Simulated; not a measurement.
# SrSnP (P4/nmm): settings compared

Aim: see how the results for SrSnP move with the level of theory and the settings. Levels: r2SCAN, r2SCAN+D3(BJ), r2SCAN+D3(BJ)-ATM, r2SCAN+D4, r2SCAN+rVV10. Tasks: relaxation of cell and atoms.

All numbers are computed with an electronic-structure code; they aren't measurements. Logs are shortened: lines on timing, memory, paths and dates and some standing lists are left out, and cuts for length are marked.

## (1) The structure

The structure is tetragonal, space group P4/nmm (No. 129). Conventional cell: a = 4.381 Å, b = 4.381 Å, c = 8.982 Å, α = 90.00°, β = 90.00°, γ = 90.00°. Sn (site symmetry 4mm) has 1 P at 2.46 Å as nearest neighbours. Around Sr (site symmetry 4mm) lie 5 P at 3.07 to 3.10 Å and 1 Sn at 3.46 Å. P (site symmetry 4mm) is surrounded by 1 Sn at 2.46 Å.

The cell is a database's computed one.

## (2) Relaxation of cell and atoms, r2SCAN

File input.yaml:

```yaml
crystal:
  lattice:
    - [4.38118796, 0.0, 0.0]
    - [0.0, 4.38118796, 0.0]
    - [0.0, 0.0, 8.9822438]
  atoms:
    - { symbol: Sn, position: [0.0, 0.5, 0.05263076] }
    - { symbol: Sn, position: [0.5, 0.0, 0.94736924] }
    - { symbol: Sr, position: [0.5, 0.0, 0.33253539] }
    - { symbol: Sr, position: [0.0, 0.5, 0.66746461] }
    - { symbol: P, position: [0.5, 0.0, 0.67394336] }
    - { symbol: P, position: [0.0, 0.5, 0.32605664] }
hamiltonian:
  xc: r2scan
  pseudopotentials: { kind: paw }
kpoints:
  mp_grid: { grid: [6, 6, 3] }
scf:
  occupations: { method: fermi_dirac, width: 0.05 }
output:
  forces: true
  stress: true
  eigenvalues: true
relax:
  f_tol: 0.01
  max_steps: 40
  cell: { stress_tol: 0.05 }
```

Potentials or basis: built-in PAW.

Run with:

```bash
$ dft run input.yaml --threads 2 --pin off --max-ram 5632MiB --backend cpu --events-out ev --progress --plain --runs-dir out
```

The program printed:

```text
Warning: RAYON_NUM_THREADS=2 ignored (pool sized by the plan → 2); use --threads N
Engine: dft, x86_64-unknown-linux-gnu
Pseudopotentials: kind: paw
Pseudopotential: Sn, paw, valence charge 14, recommended cutoff 500 eV (meta_gga), Sn.paw
Pseudopotential: Sr, paw, valence charge 10, recommended cutoff 500 eV (meta_gga), Sr.paw
Pseudopotential: P, paw, valence charge 5, recommended cutoff 500 eV (meta_gga), P.paw
Functional definition: r2SCAN
  parameter k0 = 0.174
  parameter k1 = 0.065
  parameter a1 = 4.9479
  exchange = r2scan_x(k0 = k0, k1 = k1, a1 = a1)
  correlation = r2scan_c
Crystal: 6 atoms, lattice volume = 172.412 Å³
Basis set: ecut = 500 eV, 4345 PW (Γ), exchange–correlation on 128×128×288 points (64 copies of the dense FFT grid, shifted against one another)
Bands: 35, of which v1, the nominal top of the filled ones, is band 29 counted from 1 (28 counted from 0)
Symmetry: 16 space group operations
Space group: P4/nmm (ITA 129), of the structure as read, at distance tolerance 5.6e-5 Å
k-points: 20 of 108
Non-local potential: Sn, projectors of the file, l = 0: 2, l = 1: 2, l = 2: 2, l = 3: 2
Non-local potential: Sr, projectors of the file, l = 0: 3, l = 1: 2, l = 2: 2
Non-local potential: P, projectors of the file, l = 0: 2, l = 1: 2, l = 2: 2
PAW form: soft (Blöchl's): semilocal exchange-correlation on the pseudo side does not see the compensation charge
PAW frozen core: Sn, regenerated for the run's functional (the file was generated under x = pbe(κ = 0.804, μ = 0.2195149727645171), c = pbe(β = 0.06672455060314922))
PAW frozen core: Sr, regenerated for the run's functional (the file was generated under x = pbe(κ = 0.804, μ = 0.2195149727645171), c = pbe(β = 0.06672455060314922))
PAW frozen core: P, regenerated for the run's functional (the file was generated under x = pbe(κ = 0.804, μ = 0.2195149727645171), c = pbe(β = 0.06672455060314922))
PAW one-centre angular grid: Sn, 590 points (default); XC on 249 of its mesh's 2787 points in the sphere
PAW one-centre angular grid: Sr, 302 points (default); XC on 160 Gauss nodes
PAW one-centre angular grid: P, 302 points (default); XC on 160 Gauss nodes
Initial density: superposition of atomic densities (neutral atoms: chi_scale 0, normalization atom), corrected by the library's trained network
Initial wavefunctions: pseudopotential atomic-orbital guess
Functional: x = r2scan, c = r2scan; τ floored in thin density (d = 2e-4 eV/Å³)
SCF iter   1: F=—  HF=-20711.006122 eV  |F-HF|=—  |Δ(HF+E_count)|=         —  Δρ=3.99e-3  dr2=1.67e-2  dr2_τ=2.31e-2  ethr=1.77e-3  ⟨swp⟩=13.1  Hψ=4322  notcnv=0  defer=2
preconditioner: auto → Kerker (q_TF=auto, 2.275 Å⁻¹)  [metal: Δε(μ)=0.030 eV  Ē_g=7.150 eV  σ=0.050 eV  W_gap=0.15  n_scr=38 (ndim 8)  ℏωp=13.3 eV  f_vac=0.000  D(μ)=2.20/eV (n_scr^D=8)]
SCF iter   2: F=—  HF=-20711.112965 eV  |F-HF|=—  |Δ(HF+E_count)|=   1.07e-1  Δρ=2.32e-3  dr2=7.72e-3  dr2_τ=2.83e-4  ethr=2.87e-5  ⟨swp⟩=2.8  Hψ=1604  notcnv=0  defer=20
SCF iter   3: F=—  HF=-20711.113716 eV  |F-HF|=—  |Δ(HF+E_count)|=   7.51e-4  Δρ=6.95e-4  dr2=1.04e-3  dr2_τ=5.47e-5  ethr=1.33e-5  ⟨swp⟩=2.4  Hψ=1068  notcnv=0  defer=20
SCF iter   4: F=—  HF=-20711.113707 eV  |F-HF|=—  |Δ(HF+E_count)|=   9.25e-6  Δρ=2.07e-4  dr2=2.14e-4  dr2_τ=3.17e-6  ethr=1.80e-6  ⟨swp⟩=2.9  Hψ=1288  notcnv=0  defer=20
SCF iter   5: F=—  HF=-20711.113708 eV  |F-HF|=—  |Δ(HF+E_count)|=   1.23e-6  Δρ=5.00e-5  dr2=1.65e-5  dr2_τ=2.69e-7  ethr=3.69e-7  ⟨swp⟩=2.1  Hψ=818  notcnv=0  defer=20
SCF iter   6: F=—  HF=-20711.113839 eV  |F-HF|=—  |Δ(HF+E_count)|=   1.31e-4  Δρ=1.72e-5  dr2=1.83e-6  dr2_τ=4.48e-8  ethr=2.84e-8  ⟨swp⟩=2.0  Hψ=1059  notcnv=0  defer=20
SCF iter   7: F=—  HF=-20711.113839 eV  |F-HF|=—  |Δ(HF+E_count)|=   2.93e-8  Δρ=7.54e-6  dr2=2.38e-7  dr2_τ=5.02e-9  ethr=3.16e-9  ⟨swp⟩=2.4  Hψ=1232  notcnv=0  defer=20
SCF iter   8: F=-20711.113839 eV  HF=-20711.113839 eV  |F-HF|=3.40e-9  |Δ(HF+E_count)|=   3.14e-8  Δρ=1.90e-6  dr2=8.63e-9  dr2_τ=4.40e-10  ethr=1.72e-10  ⟨swp⟩=14.2  Hψ=3725  notcnv=0
SCF 1 converged in 8 iterations: F = -20711.113839 eV  dr2 = 8.63e-9
relax step   1: F+E_penalty+E_count = -20711.11383916 eV  Δ(F+E_penalty+E_count) = +0.000e0 eV  max|allowed force component| = 4.023e-2 eV/Å  Δτ_max = 0.0000 Å  P = -0.049 GPa  Ω = 172.412 Å³  (8 SCF iters, dr2 threshold 1.00e-7 eV, accepted)
Crystal: 6 atoms, lattice volume = 171.795 Å³
[... 40 lines left out ...]
Initial wavefunctions: pseudopotential atomic-orbital guess (no wavefunctions were taken with the density)
iter 1 solved again at ethr=1.17e-6 eV; its pass at ethr=3.10e-3 eV (dr2=6.78e-4 eV) is discarded
SCF iter   1: F=—  HF=-20711.114164 eV  |F-HF|=—  |Δ(HF+E_count)|=         —  Δρ=1.99e-6  dr2=3.47e-9  dr2_τ=2.70e-9  ethr=1.17e-6  ⟨swp⟩=4.0  Hψ=6576  notcnv=0
eigensolver tolerance schedule: the retry pair's looser diagonalisation over-reported the residual by 195035.08 of it (diagonalisation noise at an unbounded share of the residual, at the tolerance the schedule requests for it); recorded, not acted on — ethr = c·dr2/N_el stays at c = 1.0e-1
preconditioner: auto → Kerker (q_TF=auto, 2.276 Å⁻¹)  [metal: Δε(μ)=0.032 eV  Ē_g=7.130 eV  σ=0.050 eV  W_gap=0.16  n_scr=38 (ndim 8)  ℏωp=13.3 eV  f_vac=0.000  D(μ)=2.19/eV (n_scr^D=8)]
SCF iter   2: F=—  HF=-20711.114291 eV  |F-HF|=—  |Δ(HF+E_count)|=   1.26e-4  Δρ=9.96e-7  dr2=2.10e-9  dr2_τ=2.66e-10  ethr=5.99e-12  ⟨swp⟩=5.3  Hψ=2345  notcnv=0
SCF iter   3: F=—  HF=-20711.114291 eV  |F-HF|=—  |Δ(HF+E_count)|=  1.35e-10  Δρ=6.97e-7  dr2=1.27e-9  dr2_τ=9.44e-11  ethr=3.62e-12  ⟨swp⟩=1.1  Hψ=702  notcnv=0
SCF iter   4: F=—  HF=-20711.114291 eV  |F-HF|=—  |Δ(HF+E_count)|=  2.58e-10  Δρ=1.61e-7  dr2=2.30e-10  dr2_τ=1.64e-12  ethr=2.19e-12  ⟨swp⟩=2.5  Hψ=1265  notcnv=0
SCF iter   5: F=-20711.114291 eV  HF=-20711.114291 eV  |F-HF|=3.64e-12  |Δ(HF+E_count)|=    0.00e0  Δρ=5.80e-8  dr2=2.13e-11  dr2_τ=7.82e-13  ethr=1.00e-12  ⟨swp⟩=10.8  Hψ=3659  notcnv=0
SCF 5 converged in 5 iterations: F = -20711.114291 eV  dr2 = 2.13e-11
relax step   5: F+E_penalty+E_count = -20711.11429073 eV  Δ(F+E_penalty+E_count) = +1.806e-5 eV  max|allowed force component| = 2.855e-3 eV/Å  Δτ_max = 0.0000 Å  P = +0.013 GPa  Ω = 172.135 Å³  stress off target by 3.76e-2 GPa  SCF on the basis re-selected at this cell (its energy is not comparable with the rows above)  (5 SCF iters)
basis re-selected at this cell: Δ(F+E_penalty+E_count) = +1.806e-5 eV, ΔP = -0.000 GPa vs the last step (what re-selecting the basis moved, of the pressure what is left beyond the Pulay correction that the steps carried, after the strain that the cell walked since its last selection, with what the two solves' SCF thresholds leave and, on support functions, any second-order correction that the steps lacked; it is no measure of the basis error at this ecutwfc). This SCF's stress stands 3.76e-2 GPa from its target on what of the cell is left free (relax.cell.stress_tol is 5.00e-2 GPa) and its largest allowed force component is 2.85e-3 eV/Å (relax.f_tol is 1.00e-2 eV/Å): within both
SCF converged after 5 iterations
Free energy (F): -20711.114291 eV
Harris-Foulkes:  -20711.114291 eV  (|F-HF|=3.64e-12)
Internal energy: -20711.098128 eV  (E = F + TS)
E sigma→0 (E₀):  -20711.106210 eV
Entropy (-TS):   -0.016162 eV (-2.694 meV/atom)
Fermi energy:    7.790883 eV
--- Per-component energies (eV) ---
  E_band       = -445.010145
  E_kinetic    = 1003.563862
  E_local      = -3938.016144  (includes V_loc(G=0)·N_el)
  E_nonlocal   = 403.997585
  E_hartree    = 1785.227959
  E_xc         = -1193.443120
  E_vxc        = -694.196124  (∫ρ·V_xc dr)
  E_paw        = -14902.645267  (= ΣΔE_a)
  E_vpaw       = -828.513294  (= ΣTr[D̂ρ^β])
  E_aug_tail   = -0.000001  (compensation charges beyond the density's cutoff)
  E_vtau       = 37.697920  (kinetic-family band-sum trace: ∫τ·v_τ [+ j·A + Jᵃ·Aᵃ] dr)
  E_ewald      = -3870.779885
  E_core_change = 0.996882  (= ΣΔE_core)
  E_smearing   = -0.016162  (= −TS)
  E_closure    = 0.000000  (closes the sum)
  Σ components = -20711.114291   (vs F -20711.114291, Δ=0.00e0)
--- Forces (eV/Å), atoms counted from 1 ---
  atom   1  Sn    -0.00000000     0.00000000     0.00106873
  atom   2  Sn     0.00000000    -0.00000000    -0.00106873
  atom   3  Sr    -0.00000000    -0.00000000     0.00285459
  atom   4  Sr     0.00000000     0.00000000    -0.00285459
  atom   5  P      0.00000000    -0.00000000    -0.00160013
  atom   6  P     -0.00000000     0.00000000     0.00160013
  max |Σ_I F_I| component: 1.30e-18 eV/Å
--- Stress (GPa, compression-positive) ---
        0.000263      -0.000000      -0.000000
       -0.000000       0.000263      -0.000000
       -0.000000      -0.000000       0.037628
  P = ⅓ Tr σ = 0.0127 GPa (0.127 kbar)
--- Band table (eV; the first three rows and the last of 20) ---
  k-point 0: bands = ["-28.4330", "-28.4230", "-14.5309", "-14.4594", "-14.4078", "-14.3710", "-14.3268", "-14.3268", "-14.3265", "-14.3265", "-14.3210", "-14.2525", "-10.0364", "-9.9360", "-9.8005", "-9.8005", "-9.7566", "-9.7566", "-3.3558", "-2.5139", "-0.7046", "3.1028", "4.9675", "6.0355", "6.0355", "6.2739", "7.1506", "7.1506", "7.8351", "7.8351", "9.2477", "10.2810", "10.7685", "11.7448", "12.0275"]
  k-point 1: bands = ["-28.4329", "-28.4230", "-14.5309", "-14.4594", "-14.4079", "-14.3711", "-14.3268", "-14.3268", "-14.3265", "-14.3265", "-14.3210", "-14.2525", "-10.0319", "-9.9404", "-9.7999", "-9.7999", "-9.7572", "-9.7572", "-3.2435", "-2.6685", "-0.6614", "2.8011", "5.6965", "6.0339", "6.0339", "6.4607", "6.9825", "6.9825", "8.1879", "8.1879", "9.2290", "9.3291", "10.0738", "11.2138", "11.2138"]
  k-point 2: bands = ["-28.4312", "-28.4226", "-14.5203", "-14.4490", "-14.4124", "-14.3836", "-14.3453", "-14.3326", "-14.3199", "-14.3156", "-14.3153", "-14.2537", "-10.0300", "-9.9493", "-9.8243", "-9.7936", "-9.7932", "-9.7551", "-3.1911", "-2.4299", "-0.5286", "2.8177", "4.8126", "4.8374", "6.0867", "6.6002", "6.6030", "6.8746", "7.8177", "8.0347", "9.9354", "10.6721", "10.8233", "11.6871", "12.3333"]
  k-point 19: bands = ["-28.4198", "-28.4198", "-14.4454", "-14.4454", "-14.3738", "-14.3738", "-14.3411", "-14.3411", "-14.3309", "-14.3309", "-14.3287", "-14.3287", "-9.9627", "-9.9627", "-9.9022", "-9.9022", "-9.8381", "-9.8381", "-2.4272", "-2.4272", "1.4508", "1.4508", "3.9405", "3.9405", "5.7565", "5.7565", "5.7850", "5.7850", "6.9516", "6.9516", "9.3219", "9.3219", "10.7275", "10.7275", "12.8870"]
--- Relaxed structure (4 steps of the walk, 3 accepted, 1 SCFs on fresh bases) ---
  F+E_penalty+E_count = -20711.11429073 eV   max|allowed force component| = 2.855e-3 eV/Å   (the final SCF, on the basis selected at the relaxed cell)
  cell:  # Å, volume = 172.1354 Å³
    - [4.376971512360344, 1.1370269659712538e-34, 2.368806179106779e-33]
    - [1.1370269659712538e-34, 4.376971512360344, 7.580179773141692e-34]
    - [4.8564897945358985e-33, 1.5540767342514875e-33, 8.985098129356365]
  atoms:
    - { symbol: Sn, position: [9.45578138915994e-35, 0.5, 0.051859615193534034] }
    - { symbol: Sn, position: [0.5, -4.276423536147513e-50, 0.948140384806466] }
    - { symbol: Sr, position: [0.5, -2.1382117680737565e-50, 0.3331165776240391] }
    - { symbol: Sr, position: [-8.81471146447113e-35, 0.5, 0.6668834223759607] }
    - { symbol: P, position: [0.5, 0.0, 0.6745354779869122] }
    - { symbol: P, position: [4.09826844711775e-35, 0.5, 0.3254645220130876] }
```

Run time: 16 s. Hardware: 2 threads of AMD EPYC 9R45 (Zen 5), shared host; peak memory 0.88 GiB.

Results:

```
Free energy                            : -20711.1143 eV
Relaxed volume                         : 28.69 Å³/atom
Relaxed cell                           : a = 4.377 Å, b = 4.377 Å, c = 8.985 Å, α = 90.00°, β = 90.00°, γ = 90.00°
Space group after relaxing (to 0.05 Å) : P4/nmm (No. 129)
Energy gained by relaxing              : 0.1 meV/atom
Ionic steps                            : 4
Pressure after relaxing                : 0.0 GPa
Band gap on the k mesh                 : none (metal or under the smearing width)
```

Forces on the atoms (eV/Å):
```
Sn   0.000  0.000  0.001
Sn   0.000  0.000 -0.001
Sr   0.000  0.000  0.003
Sr   0.000  0.000 -0.003
P    0.000  0.000 -0.002
P    0.000  0.000  0.002
```

The path:
| step | energy change (eV) | largest force (eV/Å) | volume (Å³) |
| --- | --- | --- | --- |
| 1 | 0.0000 | 0.0402 | 172.41 |
| 2 | -0.0005 | 0.0048 | 172.11 |
| 3 | -0.0005 | 0.0029 | 172.14 |
| 4 | -0.0005 | 0.0029 | 172.14 |

Final structure:
```
CELL_PARAMETERS angstrom
4.37697 0.00000 0.00000
0.00000 4.37697 0.00000
0.00000 0.00000 8.98510
ATOMIC_POSITIONS crystal
Sn 0.00000 0.50000 0.05186
Sn 0.50000 0.00000 0.94814
Sr 0.50000 0.00000 0.33312
Sr 0.00000 0.50000 0.66688
P 0.50000 0.00000 0.67454
P 0.00000 0.50000 0.32546
```

Caveat: the plane-wave basis is chosen anew once the cell has moved, so the energies of steps on either side of that aren't comparable; the PAW data sets come from PBE, with cores solved anew for the run's functional, which leaves a small shift of forces and pressure.

(Continued in part 2 of 2.)
